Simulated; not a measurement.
# HfO2 (Pca2_1): a series of runs, part 2 of 2

## (3) Band structure, PBEsol+U

The input, input.yaml:

```yaml
crystal:
  lattice:
    - [5.21946336, 0.0, 0.0]
    - [0.0, 5.00476369, 0.0]
    - [0.0, 0.0, 5.03268505]
  atoms:
    - { symbol: Hf, position: [0.966994, 0.73252082, 0.74144035] }
    - { symbol: Hf, position: [0.533006, 0.73252082, 0.24144035] }
    - { symbol: Hf, position: [0.466994, 0.26747918, 0.74144035] }
    - { symbol: Hf, position: [0.033006, 0.26747918, 0.24144035] }
    - { symbol: O, position: [0.63212745, 0.9286454, 0.87926726] }
    - { symbol: O, position: [0.86787255, 0.9286454, 0.37926726] }
    - { symbol: O, position: [0.23394852, 0.53988305, 0.49229239] }
    - { symbol: O, position: [0.26605148, 0.53988305, 0.99229239] }
    - { symbol: O, position: [0.76605148, 0.46011695, 0.99229239] }
    - { symbol: O, position: [0.73394852, 0.46011695, 0.49229239] }
    - { symbol: O, position: [0.13212745, 0.0713546, 0.87926726] }
    - { symbol: O, position: [0.36787255, 0.0713546, 0.37926726] }
hamiltonian:
  xc: pbesol
  pseudopotentials: { kind: paw }
  hubbard: { sites: [{ species: Hf, l: d, u_eff: 1.0 }] }
kpoints:
  mp_grid: { grid: [5, 6, 5] }
  band_path:
    path:
      - [[0.0, 0.0, 0.0], [0.0, 0.5, 0.0], [0.0, 0.5, 0.5], [0.0, 0.0, 0.5], [0.0, 0.0, 0.0], [0.5, 0.0, 0.0], [0.5, 0.5, 0.0], [0.5, 0.5, 0.5], [0.5, 0.0, 0.5], [0.5, 0.0, 0.0]]
      - [[0.0, 0.0, 0.5], [0.5, 0.0, 0.5]]
      - [[0.5, 0.5, 0.0], [0.0, 0.5, 0.0]]
      - [[0.0, 0.5, 0.5], [0.5, 0.5, 0.5]]
    npoints: 10
scf:
  occupations: { method: fermi_dirac, width: 0.05 }
  n_extra_bands: 30
output:
  forces: true
  stress: true
  eigenvalues: true
  fatbands: false
```

Potentials or basis: built-in PAW.

On the command line:

```sh
> dft run input.yaml --threads 2 --pin off --max-ram 5120MiB --backend cpu --events-out ev --progress --plain --runs-dir out
```

Standard output:

```text
Warning: RAYON_NUM_THREADS=2 ignored (pool sized by the plan → 2); use --threads N
Hf: projections on atomic orbitals take those of the free atom [Kr 4d10] 4f14 5s2 5p6 5d2 6s2, of charge +0.00 (hamiltonian.pseudopotentials.projection_atoms); the dataset's partial waves leave at most 4.9e-5 of an orbital's norm unspanned inside its sphere
[... 86 lines left out ...]
  k-point 35: bands = ["-45.2368", "-45.2350", "-45.2333", "-45.2325", "-14.3544", "-14.3465", "-14.3250", "-14.3185", "-13.9698", "-13.9558", "-13.9380", "-13.9307", "-13.9101", "-13.9082", "-13.8973", "-13.8864", "-1.9894", "-1.8462", "-1.7714", "-1.7336", "-0.8183", "-0.7436", "-0.7406", "-0.6760", "4.8660", "4.8679", "4.8696", "4.8697", "4.8792", "4.8793", "4.8831", "4.8838", "4.8874", "4.8921", "4.8935", "4.8948", "4.8982", "4.8988", "4.9029", "4.9046", "4.9105", "4.9121", "4.9125", "4.9146", "4.9238", "4.9257", "4.9258", "4.9269", "4.9526", "4.9529", "4.9577", "4.9616", "10.4846", "10.6937", "10.8138", "10.8989", "11.0614", "11.0671", "11.1843", "11.4503", "11.9960", "12.1496", "12.3887", "12.4264", "12.9055", "12.9309", "13.0351", "13.2691", "13.5646", "13.6270", "13.6874", "13.8488", "14.1146", "14.3398", "14.4132", "14.5722", "19.7599", "19.9416", "20.0510", "20.3027", "21.0415", "21.1355", "21.3983", "21.5030", "22.0438", "22.3431", "22.3607", "22.6712", "23.7592", "23.9606", "24.0231", "24.3054", "25.2613", "25.5267", "25.6022", "25.7730", "26.2844", "26.3646", "26.8313", "26.9221", "27.9853", "28.0634", "28.2804", "28.4585", "32.0700", "32.3129"]
Occupation matrices written to <dir>
```

bands.tsv:

```text
[... 151 lines left out ...]
```

occupation_matrices:

```text
# The occupation matrices of the corrected shells as a run of the program 0.0.0 ended. An entry of
# hamiltonian.hubbard.sites starts from them by `starting_ns: <path of this file>`, where that key's refused
# combinations let it.
# Free energy -66897.493340 eV.
# projection_atom_Hf: [Kr 4d10] 4f14 5s2 5p6 5d2 6s2
# projection_atom_O: [He] 2s2 2p4
[... 49 lines left out ...]
  site3_d:
    matrix:
      - [0.18359813109462852, 0.004871223716269584, -0.029070879752913698, -0.0006966777029652023, -0.005738291444300742]
      - [0.004871223716269584, 0.23752282392012342, -0.006874600556626333, -0.007294564990141757, 0.02281022504252986]
      - [-0.029070879752913698, -0.006874600556626333, 0.24504544876643722, 0.001401595659189463, 0.008223893986971901]
      - [-0.0006966777029652023, -0.007294564990141757, 0.0014015956591894628, 0.18624174706534027, -0.037950335761574486]
      - [-0.005738291444300742, 0.02281022504252986, 0.008223893986971901, -0.037950335761574486, 0.24312709463656246]
```

Run time: 2.1 min. Hardware: 2 threads of Arm Neoverse V1, shared host; peak memory 1.7 GiB.

What came out:

| Quantity | Value |
| --- | --- |
| Free energy | -66897.4933 eV |
| Pressure | 3.1 GPa |
| Largest force | 0.086 eV/Å |
| Band gap on the k mesh | 4.54 eV, indirect (least direct gap 4.77 eV) |
| Band gap along the path | 4.62 eV, indirect (least direct gap 4.76 eV) |

Forces on the atoms (eV/Å):
```
Hf   0.008 -0.037  0.047
Hf  -0.008 -0.037  0.047
Hf   0.008  0.037  0.047
Hf  -0.008  0.037  0.047
O    0.007 -0.068  0.026
O   -0.007 -0.068  0.026
O    0.042  0.014 -0.073
O   -0.042  0.014 -0.073
O   -0.042 -0.014 -0.073
O    0.042 -0.014 -0.073
O    0.007  0.068  0.026
O   -0.007  0.068  0.026
```

Stress tensor (GPa, compression positive):
```
3.04 0.00 0.00
0.00 3.32 0.00
0.00 0.00 2.87
```

Levels at the corners of the path, in eV from the valence-band top:
| point | band 73 | band 74 | band 75 | band 76 | band 77 | band 78 | band 79 | band 80 |
| --- | --- | --- | --- | --- | --- | --- | --- | --- |
| Γ | -0.68 | -0.17 | -0.05 | 0.00 | 5.04 | 5.34 | 5.43 | 5.87 |
| X | -0.79 | -0.39 | -0.19 | -0.11 | 4.66 | 5.01 | 5.08 | 5.70 |
| S | -1.01 | -1.01 | -0.36 | -0.36 | 4.67 | 4.67 | 5.06 | 5.06 |
| Y | -0.34 | -0.34 | -0.26 | -0.26 | 4.78 | 4.78 | 5.45 | 5.45 |
| Γ | -0.68 | -0.17 | -0.05 | 0.00 | 5.04 | 5.34 | 5.43 | 5.87 |
| Z | -0.68 | -0.68 | -0.38 | -0.38 | 5.32 | 5.32 | 5.74 | 5.74 |
| U | -0.62 | -0.62 | -0.47 | -0.47 | 4.80 | 4.80 | 5.27 | 5.27 |
| R | -0.84 | -0.84 | -0.84 | -0.84 | 4.80 | 4.80 | 4.80 | 4.80 |
| T | -0.70 | -0.70 | -0.70 | -0.70 | 5.32 | 5.32 | 5.32 | 5.32 |
| Z | -0.68 | -0.68 | -0.38 | -0.38 | 5.32 | 5.32 | 5.74 | 5.74 |
| Y | -0.34 | -0.34 | -0.26 | -0.26 | 4.78 | 4.78 | 5.45 | 5.45 |
| T | -0.70 | -0.70 | -0.70 | -0.70 | 5.32 | 5.32 | 5.32 | 5.32 |
| U | -0.62 | -0.62 | -0.47 | -0.47 | 4.80 | 4.80 | 5.27 | 5.27 |
| X | -0.79 | -0.39 | -0.19 | -0.11 | 4.66 | 5.01 | 5.08 | 5.70 |
| S | -1.01 | -1.01 | -0.36 | -0.36 | 4.67 | 4.67 | 5.06 | 5.06 |
| R | -0.84 | -0.84 | -0.84 | -0.84 | 4.80 | 4.80 | 4.80 | 4.80 |

Eigenvalues of the final occupation matrices:
| site | spin | trace | eigenvalues |
| --- | --- | --- | --- |
| site 1 | 1 | 1.10 | 0.17 0.17 0.22 0.26 0.28 |
| site 2 | 1 | 1.10 | 0.17 0.17 0.22 0.26 0.28 |
| site 3 | 1 | 1.10 | 0.17 0.17 0.22 0.26 0.28 |
| site 4 | 1 | 1.10 | 0.17 0.17 0.22 0.26 0.28 |

Caveat: the pressure holds a Pulay correction of +0.9 GPa for the finite cutoff; spin-orbit coupling is left out, which moves the levels of the heavy elements; the PAW data sets come from PBE, with cores solved anew for the run's functional, which leaves a small shift of forces and pressure.

## (4) Band structure, exchange-only PBE

Edit input.yaml of step 3 so:

```diff
@@ -19,5 +19,4 @@
 hamiltonian:
-  xc: pbesol
+  xc: { exchange: pbe, correlation: none }
   pseudopotentials: { kind: paw }
-  hubbard: { sites: [{ species: Hf, l: d, u_eff: 1.0 }] }
 kpoints:
```

Potentials or basis: built-in PAW.

On the command line:

```sh
> dft run input.yaml --threads 2 --pin off --max-ram 5120MiB --backend cpu --events-out ev --progress --plain --runs-dir out
```

Standard output:

```text
Warning: RAYON_NUM_THREADS=2 ignored (pool sized by the plan → 2); use --threads N
[... 81 lines left out ...]
  k-point 35: bands = ["-43.4579", "-43.4561", "-43.4542", "-43.4535", "-12.5748", "-12.5669", "-12.5456", "-12.5390", "-12.1961", "-12.1840", "-12.1628", "-12.1548", "-12.1383", "-12.1349", "-12.1265", "-12.1151", "-0.3662", "-0.2363", "-0.1623", "-0.1305", "0.7993", "0.8664", "0.8684", "0.9346", "6.7760", "6.7779", "6.7797", "6.7799", "6.7892", "6.7894", "6.7928", "6.7937", "6.7975", "6.8023", "6.8033", "6.8049", "6.8087", "6.8090", "6.8133", "6.8146", "6.8210", "6.8230", "6.8230", "6.8254", "6.8344", "6.8364", "6.8368", "6.8379", "6.8605", "6.8609", "6.8649", "6.8690", "12.2574", "12.4599", "12.5710", "12.6595", "12.8085", "12.8294", "12.9270", "13.1745", "13.7585", "13.8976", "14.1232", "14.1673", "14.6287", "14.6630", "14.7578", "14.9837", "15.2652", "15.3319", "15.3845", "15.5515", "15.7978", "16.0178", "16.0878", "16.2416", "21.4516", "21.6275", "21.7235", "21.9667", "22.6659", "22.7706", "23.0283", "23.1262", "23.7283", "24.0394", "24.0414", "24.3742", "25.4651", "25.6589", "25.7150", "25.9887", "26.9660", "27.2536", "27.2574", "27.4364", "28.3437", "28.4164", "28.9091", "28.9742", "30.0441", "30.1157", "30.3476", "30.5377", "34.2692", "34.5056"]
```

bands.tsv:

```text
[... 151 lines left out ...]
```

Run time: 1.9 min. Hardware: 2 threads of Arm Neoverse V1, shared host; peak memory 1 GiB.

What came out:

* Free energy: -66913.4307 eV
* Pressure: 31.7 GPa
* Largest force: 0.288 eV/Å
* Band gap on the k mesh: 4.58 eV, indirect (least direct gap 4.76 eV)
* Band gap along the path: 4.65 eV, indirect (least direct gap 4.75 eV)

Forces on the atoms (eV/Å):
```
Hf   0.187  0.011  0.124
Hf  -0.187  0.011  0.124
Hf   0.187 -0.011  0.124
Hf  -0.187 -0.011  0.124
O   -0.084 -0.019 -0.067
O    0.084 -0.019 -0.067
O    0.093  0.267 -0.057
O   -0.093  0.267 -0.057
O   -0.093 -0.267 -0.057
O    0.093 -0.267 -0.057
O   -0.084  0.019 -0.067
O    0.084  0.019 -0.067
```

Stress tensor (GPa, compression positive):
```
31.80  0.00  0.00
 0.00 31.97  0.00
 0.00  0.00 31.18
```

Levels at the corners of the path, in eV from the valence-band top:
| point | band 72 | band 73 | band 74 | band 75 | band 76 | band 77 | band 78 | band 79 | band 80 | band 81 |
| --- | --- | --- | --- | --- | --- | --- | --- | --- | --- | --- |
| Γ | -0.92 | -0.67 | -0.16 | -0.04 | 0.00 | 5.09 | 5.31 | 5.43 | 5.84 | 5.95 |
| X | -0.78 | -0.78 | -0.37 | -0.18 | -0.10 | 4.65 | 5.03 | 5.11 | 5.73 | 5.74 |
| S | -1.38 | -0.98 | -0.98 | -0.34 | -0.34 | 4.69 | 4.69 | 5.09 | 5.09 | 6.17 |
| Y | -0.90 | -0.33 | -0.33 | -0.25 | -0.25 | 4.80 | 4.80 | 5.43 | 5.43 | 6.23 |
| Γ | -0.92 | -0.67 | -0.16 | -0.04 | 0.00 | 5.09 | 5.31 | 5.43 | 5.84 | 5.95 |
| Z | -0.74 | -0.66 | -0.66 | -0.37 | -0.37 | 5.33 | 5.33 | 5.74 | 5.74 | 5.88 |
| U | -0.97 | -0.59 | -0.59 | -0.45 | -0.45 | 4.85 | 4.85 | 5.28 | 5.28 | 5.80 |
| R | -1.44 | -0.80 | -0.80 | -0.80 | -0.80 | 4.83 | 4.83 | 4.83 | 4.83 | 6.05 |
| T | -1.36 | -0.67 | -0.67 | -0.67 | -0.67 | 5.33 | 5.33 | 5.33 | 5.33 | 6.32 |
| Z | -0.74 | -0.66 | -0.66 | -0.37 | -0.37 | 5.33 | 5.33 | 5.74 | 5.74 | 5.88 |
| Y | -0.90 | -0.33 | -0.33 | -0.25 | -0.25 | 4.80 | 4.80 | 5.43 | 5.43 | 6.23 |
| T | -1.36 | -0.67 | -0.67 | -0.67 | -0.67 | 5.33 | 5.33 | 5.33 | 5.33 | 6.32 |
| U | -0.97 | -0.59 | -0.59 | -0.45 | -0.45 | 4.85 | 4.85 | 5.28 | 5.28 | 5.80 |
| X | -0.78 | -0.78 | -0.37 | -0.18 | -0.10 | 4.65 | 5.03 | 5.11 | 5.73 | 5.74 |
| S | -1.38 | -0.98 | -0.98 | -0.34 | -0.34 | 4.69 | 4.69 | 5.09 | 5.09 | 6.17 |
| R | -1.44 | -0.80 | -0.80 | -0.80 | -0.80 | 4.83 | 4.83 | 4.83 | 4.83 | 6.05 |

Caveat: the pressure on the cell as given is tens of GPa; the pressure holds a Pulay correction of +0.9 GPa for the finite cutoff; spin-orbit coupling is left out, which moves the levels of the heavy elements; the PAW data sets come from PBE, with cores solved anew for the run's functional, which leaves a small shift of forces and pressure.

## (5) Overview

| level | U | hubbard projectors | double counting | gap on the mesh (eV) | pressure (GPa) | largest force (eV/Å) |
| --- | --- | --- | --- | --- | --- | --- |
| LDA+U | Hf d U = 1 eV | ortho-atomic (the default) | fll (the default) | 4.46 | -3.6 | 0.09 |
| PBEsol+U | Hf d U = 1 eV | ortho-atomic (the default) | fll (the default) | 4.54 | 3.1 | 0.09 |
| exchange-only PBE | - | - | - | 4.58 | 31.7 | 0.29 |

Alike in all rows: task band structure; potentials or basis built-in PAW; no spin polarisation; cell as given; k mesh 5 × 6 × 5; cutoff (eV) 420; smearing fermi-dirac 0.05 eV.

On the cell as given the gap runs from 4.46 eV (LDA+U) to 4.58 eV (exchange-only PBE). The pressure there spans -3.6 GPa (LDA+U) to 31.7 GPa (exchange-only PBE); a positive pressure means that this level wants a larger cell, a negative one a smaller.

Caveats: spin-orbit coupling is left out, which moves the levels of the heavy elements; the PAW data sets come from PBE, with cores solved anew for the run's functional, which leaves a small shift of forces and pressure; the pressure on the cell as given is tens of GPa (some runs).

Absolute energies hang on the potentials; compare differences alone.
